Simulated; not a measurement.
CuH2O2 single point

Input file of the program:

```yaml
crystal:
  lattice:
    - [2.981853, 0.0, 0.0]
    - [1.490927, -5.358958, 0.0]
    - [0.0, 0.0, -5.318385]
  atoms:
    - { symbol: Cu, position: [0.182, 0.636, 0.75] }
    - { symbol: Cu, position: [0.818, 0.364, 0.25] }
    - { symbol: O, position: [0.5583, 0.8834, 0.7466] }
    - { symbol: O, position: [0.4417, 0.1166, 0.2466] }
    - { symbol: O, position: [0.7994, 0.4012, 0.8033] }
    - { symbol: O, position: [0.2006, 0.5988, 0.3033] }
    - { symbol: H, position: [0.5058, 0.9884, 0.5882] }
    - { symbol: H, position: [0.4942, 0.0116, 0.0882] }
    - { symbol: H, position: [0.9001, 0.1998, 0.8086] }
    - { symbol: H, position: [0.0999, 0.8002, 0.3086] }
  symmetry: { tolerance: 0.0003 }
kpoints:
  mp_grid: { grid: [8, 8, 5], shift: [0, 0, 0] }
  band_path:
    path:
      - [0.0, 0.0, 0.0]
      - [0.0, -0.5, 0.0]
      - [-0.46129904, -0.73064952, 0.0]
      - [-0.53870096, -0.26935048, 0.0]
      - [0.0, 0.0, 0.0]
      - [0.0, 0.0, 0.5]
      - [-0.53870096, -0.26935048, 0.5]
      - [-0.46129904, -0.73064952, 0.5]
      - [0.0, -0.5, 0.5]
      - [0.0, -0.5, 0.0]
      - [0.0, 0.0, 0.0]
    npoints: 6
magnetization:
  spin_polarized: false
scf:
  occupations: { method: fermi_dirac }
  lower_state_search: "off"
  max_iter: 200
hamiltonian:
  pseudopotentials: { kind: paw }
  xc: pbe
basis:
  ecutwfc: 420
  fft_grid_basis: typed
output:
  forces: true
  stress: true
  eigenvalues: true
  bader: true
  populations: true
  elf: true
  write_potential: true
  volumetric_format: npy
  dos:
    e_range: [-12, 8]
    de: 0.05
    projected: { site_lists: { Cu: [Cu], H: [H], O: [O] } }
checkpoint:
  read: saved_state
```

The run starts from an earlier solution of this cell. 

Parts of the output:

```
Pseudopotentials: kind: paw
Pseudopotential: Cu, paw, valence charge 19, recommended cutoff 420 eV (normal), Cu.paw
Pseudopotential: O, paw, valence charge 6, recommended cutoff 420 eV (normal), O.paw
Pseudopotential: H, paw, valence charge 1, recommended cutoff 420 eV (normal), H.paw
Functional definition: PBE
  exchange = pbe_x(kappa = kappa, mu = beta*pi^2/3)
  correlation = pbe_c(beta = beta)
Crystal: 10 atoms, lattice volume = 84.986 Å³
Basis set: ecut = 420 eV, 1637 PW (Γ), exchange–correlation on 40×80×72 points (8 copies of the dense FFT grid, shifted against one another)
Bands: 43, of which v1, the nominal top of the filled ones, is band 33 counted from 1 (32 counted from 0)
Symmetry: 4 space group operations
Space group: Cmc21 (ITA 36), of the structure as read, at distance tolerance 1.3e-3 Å
k-points: 63 of 320 (time reversal used)
Initial density: read from a saved state, or passed on in memory by an earlier SCF of this step, an earlier step, the calling program or the single point that the run made first
Functional: x = pbe(κ = 0.804, μ = 0.2195), c = pbe(β = 0.0667)
SCF iter   1: F=—  Δρ=1.53e-3  dr2=2.28e-3
SCF iter   2: F=—  Δρ=6.40e-4  dr2=1.73e-4
SCF iter   3: F=—  Δρ=3.36e-4  dr2=1.11e-4
SCF iter   4: F=—  Δρ=2.42e-4  dr2=3.22e-5
SCF iter   5: F=—  Δρ=1.00e-4  dr2=7.41e-6
SCF iter   6: F=—  Δρ=8.64e-5  dr2=4.27e-6
SCF iter   7: F=—  Δρ=1.89e-5  dr2=2.00e-7
SCF iter   8: F=-15580.4875 eV  Δρ=2.90e-6  dr2=4.86e-9
Free energy (F): -15580.4875 eV
Harris-Foulkes:  -15580.4875 eV  (|F-HF|=2.43e-9)
Internal energy: -15580.3570 eV  (E = F + TS)
E sigma→0 (E₀):  -15580.4223 eV
Entropy (-TS):   -0.1305 eV (-13.047 meV/atom)
Fermi energy:    6.2015 eV
--- Per-component energies (eV) ---
  E_band       = -1168.9073
  E_kinetic    = 1340.0390
  E_local      = -13239.4971  (includes V_loc(G=0)·N_el)
  E_nonlocal   = 984.5242
  E_hartree    = 5720.0796
  E_xc         = -502.9101
  E_vxc        = -644.4541  (∫ρ·V_xc dr)
  E_paw        = -3960.8763  (= ΣΔE_a)
  E_vpaw       = -1049.6794  (= ΣTr[D̂ρ^β])
  E_aug_tail   = 0.0061  (compensation charges beyond the density's cutoff)
  E_ewald      = -5921.7224
  E_smearing   = -0.1305  (= −TS)
--- Forces (eV/Å), atoms counted from 1 ---
  atom   1  Cu     0.0000     0.3918    -0.0850
  atom   2  Cu     0.0000    -0.3918    -0.0850
  atom   3  O      0.0000    -0.4157     0.4761
  atom   4  O      0.0000     0.4157     0.4761
  atom   5  O      0.0000     2.5511    -0.0713
  atom   6  O      0.0000    -2.5511    -0.0713
  atom   7  H      0.0000     0.7121    -0.6497
  atom   8  H      0.0000    -0.7121    -0.6497
  atom   9  H      0.0000    -3.1519     0.3300
  atom  10  H      0.0000     3.1519     0.3300
--- Stress (GPa, compression-positive) ---
        2.2359       0.0000       0.0000
        0.0000     -17.8673       0.0000
        0.0000       0.0000       0.4544
  P = ⅓ Tr σ = -5.0590 GPa (-50.590 kbar)
--- Löwdin populations: 10 sites ---
  site symbol       q [e]
     0     Cu     17.9192
     1     Cu     17.9192
     2      O      6.7939
     3      O      6.7939
     4      O      6.8013
     5      O      6.8013
     6      H      0.6391
     7      H      0.6391
     8      H      0.6570
     9      H      0.6570
  spilling = 0.0057 (of n_electrons = 66.0000)
--- Bader charges: 10 sites ---
  site symbol  charge [e]  shift [e]
     0     Cu      1.0946     0.0050
     1     Cu      1.0946     0.0050
     2      O     -1.1218     0.0020
     3      O     -1.1218     0.0020
     4      O     -1.0746     0.0041
     5      O     -1.0746     0.0041
     6      H      0.5734     0.0006
     7      H      0.5734     0.0006
     8      H      0.5283     0.0017
     9      H      0.5283     0.0017
```

Origin: a database entry at a rescaled volume. Caveats: many states at the Fermi level without spin polarisation, so a magnetic state may lie lower; forces this large suggest misplaced atoms in the database entry; atoms or cell far from equilibrium.

Cost: the run behind this (10 atoms in its input) took 1.9 min of wall time on one thread (processor not recorded). The program was a development build.
